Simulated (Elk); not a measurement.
# AgCl (Chlorargyrite): band structure with TB-mBJ

**Measured values to compare with.**

A printed reference work, data compilation reports, for a bulk crystal of AgCl: band gap 3.249 eV (indirect).

AgCl (Chlorargyrite):

```
Ag Cl
1.0
     0.00000    2.73500    2.73500
     2.73500    0.00000    2.73500
     2.73500    2.73500    0.00000
Ag Cl
1 1
Direct
  0.00000 0.00000 0.00000
  0.50000 0.50000 0.50000
```

```yaml
Program: Elk 11.2.3 (patched build)
Task: band structure
Functional: TB-mBJ
Potentials_or_basis: APW+lo
rgkmax: 8
k_mesh: 8 × 8 × 8
Occupations: fermi-dirac, width 0.05 eV
Spin: spin-orbit coupling, no magnetisation
Band_path: G-X-W-K-G-L-U-W-L-K
Local_orbitals_added_to_the_species_files: "[\"Cl d\"]"
tasks: "[0, 21, 33, 43, 53]"
Muffin-tin_radii: Cl 2.2, Ag 2.6 bohr
gmaxvr: 14
lmaxapw: 9
lmaxo: 8
nrmtscf: 1.5
nempty: 12
epsengy: 1e-05
maxscl: 80
spinorb: yes
cmagz: yes
metagga: yes
tshift: no
```

```yaml
Band_gap_on_the_k_mesh: 2.92 eV, indirect (least direct gap 4.76 eV)
Band_gap_along_the_path: 2.92 eV, indirect (least direct gap 4.76 eV)
```

Levels at the corners of the path, in eV from the valence-band top:
```
point  band 23  band 24  band 25  band 26  band 27  band 28  band 29  band 30
    Γ    -1.88    -1.88    -1.84    -1.84     2.92     2.92    11.02    11.02
    X    -1.45    -1.45    -1.36    -1.36     4.19     4.19     8.65     8.65
    W    -1.41    -1.41    -0.89    -0.89     5.78     5.78     9.01     9.01
    K    -1.25    -1.25    -0.92    -0.92     5.29     5.29     8.38     8.38
    Γ    -1.88    -1.88    -1.84    -1.84     2.92     2.92    11.02    11.02
    L    -0.06    -0.06     0.00     0.00     5.76     5.76     8.45     8.45
    U    -1.25    -1.25    -0.92    -0.92     5.29     5.29     8.38     8.38
    W    -1.41    -1.41    -0.89    -0.89     5.78     5.78     9.01     9.01
    L    -0.06    -0.06     0.00     0.00     5.76     5.76     8.45     8.45
    K    -1.25    -1.25    -0.92    -0.92     5.29     5.29     8.38     8.38
```

Wall time 12 min on 4 threads of Arm Neoverse V1, with other jobs on the host, peak memory 0.79 GiB.

Measured gap of AgCl: 3.249 eV (indirect; a printed reference work, data compilation). This calculation gives 2.92 eV (-0.33 eV). The value is that of TB-mBJ, without temperature or zero-point motion.

Caveat: this is a model potential without an energy functional, so only levels have meaning; spin-orbit coupling enters by a second variation, which tends to give splittings of heavy p shells too low and no reliable volumes.
